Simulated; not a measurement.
**HgO2, a database entry at a rescaled volume**

```
Hg O
1.0
     2.23967    2.73518    0.00000
     2.23967   -2.73518    0.00000
     1.11603    0.00000   -3.34514
Hg O
1 2
Direct
  0.00000 0.00000 0.00000
  0.47600 0.47600 0.72000
  0.52400 0.52400 0.28000
```

The numbers come from plane-wave PAW DFT: r2SCAN, no spin polarisation, 500 eV, 8×8×8 Γ-centred k points, methfessel-paxton occupations (width 0.1828 eV). Nothing was relaxed.

Question: Give the Bader charges.

Answer: Bader charges in e: Hg +1.03, O -0.52. In the mean Hg gives up most and O takes most.

Question: What is the formation energy?

Answer: 0.20 eV an atom against the elements' usual phases (free molecules for gases, crystals otherwise, with no correction for O₂ or N₂), so at this geometry it isn't bound against them. Relaxing would lower it.

Question: Is there a gap, and of what kind?

Answer: The gap is 0.67 eV, indirect (the least direct gap found is 1.49 eV). A semilocal functional usually gives too small a gap.

Question: What is the character of the valence top and the conduction bottom?

Answer: Within 0.7 eV of the edges, the states project mainly on O p (94 %) below the gap and on O p (35 %) and Hg s (33 %) above it.

Question: What do density and ELF say about some of the short contacts?

Answer: O–O at 1.50 Å: least valence density 1.71 e/Å³ and ELF 0.70 there, a shared, covalent-like contact. Hg–O at 2.05 Å: least valence density 0.82 e/Å³ and ELF 0.25 there. These are pseudo-fields; inside the PAW spheres they differ from the all-electron ones.

Question: Which atom feels the largest force, and which way?

Answer: The largest is on O2 (and as large on other atoms): 1.82 eV/Å, components (-0.92, 0.00, 1.56). It makes 20° with the line to a nearest neighbour, O3 at 1.50 Å, pointing towards it.

Question: Is the cell too large or too small?

Answer: The pressure is 5.2 GPa (compression positive), so with the atoms held at these fractions the cell would first expand; the forces are large, so a full relaxation may end otherwise. The principal stresses -1.2, -1.1, 17.8 GPa differ, so its shape would change too.

Origin: a database entry at a rescaled volume. Caveats: no spin-orbit coupling, which can shift this gap by tenths of an eV; atoms or cell far from equilibrium; wide smearing.

Cost: the run behind this (3 atoms in its input) took 40 s of wall time on one thread (processor not recorded). The program was a development build.
